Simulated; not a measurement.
# LaC2: single point with PBE

LaC2:

```
La C
1.0
    -1.96700    1.96700    3.28600
     1.96700   -1.96700    3.28600
     1.96700    1.96700   -3.28600
La C
1 2
Cartesian
  0.0000 0.0000 0.0000
  0.0000 0.0000 3.9235
  0.0000 0.0000 2.6485
```

```yaml
Program: an electronic-structure code
Task: single point
Functional: PBE
Potentials_or_basis: built-in PAW
Cutoff: "420 eV (not typed: the program's choice for these potentials)"
k_mesh: 10 × 10 × 10
Occupations: gaussian, width 0.05 eV
Spin: no spin polarisation
```

The pressure is 2.2 GPa. The largest force is 1.262 eV/Å. The band gap on the k mesh is none (metal or under the smearing width).

Forces in eV/Å, atoms in the order of the input:
```
La   0.000  0.000  0.000
C    0.000  0.000  1.262
C    0.000  0.000 -1.262
```

Stress tensor (GPa, compression positive):
```
0.89 0.00 0.00
0.00 0.89 0.00
0.00 0.00 4.91
```

Levels at points of the mesh, in eV from the Fermi level:
```csv
k point,band 7,band 8,band 9,band 10,band 11,band 12,band 13,band 14
"(0.00, 0.00, 0.00)",-4.84,-3.32,-3.32,-0.06,-0.06,0.54,1.81,2.41
"(0.00, 0.00, -0.50)",-3.66,-3.53,-3.20,-2.21,2.06,2.11,2.16,2.32
"(0.00, -0.50, 0.00)",-5.01,-4.66,-2.34,1.04,1.47,1.94,2.33,2.37
"(-0.50, -0.50, -0.50)",-3.49,-3.49,-2.76,-0.71,2.21,2.22,2.26,2.26
```

It took 1.2 s on 2 threads of AMD EPYC 9R14 (Zen 4) (shared host), peak memory 0.47 GiB.

Caveat: forces of over 1 eV/Å show positions far from the minimum, so gaps and moduli don't describe the material at rest. The run has no spin-orbit coupling, so splittings on La are missing.
